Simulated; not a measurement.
The system is CuPd (Skaergaardite).

```
Pd Cu
1.0
     2.98800    0.00000    0.00000
     0.00000    2.98800    0.00000
     0.00000    0.00000    2.98800
Pd Cu
1 1
Cartesian
  1.4940 1.4940 1.4940
  0.0000 0.0000 0.0000
```

Base run:

| Item | Value |
| --- | --- |
| Program | unnamed code |
| Functional | PBEsol |
| Potentials or basis | all-electron LAPW, scalar-relativistic |
| Cutoff | 296 eV (chosen from the basis error) |
| Basis error allowed | 0.001 eV/atom |
| k mesh | 9 × 9 × 9 |
| Occupations | fermi-dirac, width 0.05 eV |
| Spin | no spin polarisation |

Its results: pressure -4.6 GPa.

Q: The run is repeated on the same cell with these changes: functional from PBEsol to LDA. What comes out?

A: Pressure -10.5 GPa.

LDA binds more tightly than PBEsol, so the same cell stands under less pressure.

Wall-clock times with 2 atoms in the input: LDA band structure, 14 s; PBEsol band structure, 15 s. They ran on one thread of Arm Neoverse V2. Each time covers all that its run computed. The hosts were shared with other jobs. The program was a development build.
